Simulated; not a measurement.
The system is YN.

```
Y N
1.0
     0.00000    2.64799    2.64799
     2.64799    0.00000    2.64799
     2.64799    2.64799    0.00000
Y N
1 1
Direct
  0.00000 0.00000 0.00000
  0.25000 0.25000 0.25000
```

The cell comes from a database or a generator and needn't be the stable form of this composition.

Base run:

* Program: an electronic-structure code
* Functional: LDA
* Potentials or basis: all-electron LAPW, scalar-relativistic
* Cutoff: 274 eV (chosen from the basis error)
* Basis error allowed: 0.001 eV/atom
* k mesh: 9 × 9 × 9
* Occupations: fermi-dirac, width 0.05 eV
* Spin: no spin polarisation

Its results: band gap on the k mesh 2.02 eV, indirect (least direct gap 2.22 eV); pressure -7.1 GPa.

Problem. The run is repeated on the same cell with these changes: functional from LDA to PBE. What comes out?

Solution. Band gap on the k mesh 2.10 eV, indirect (least direct gap 2.32 eV); pressure -1.1 GPa.

PBE binds less tightly than LDA, so the same cell stands under more pressure.

A k mesh can miss the band edges.

Wall-clock times with 2 atoms in the input: PBE band structure, 9.1 s; LDA band structure, 9.6 s. They ran on one thread of Intel Xeon 6975P-C (Granite Rapids). Each time covers all that its run computed. The hosts were shared, so the times are rough. The program was a development build.
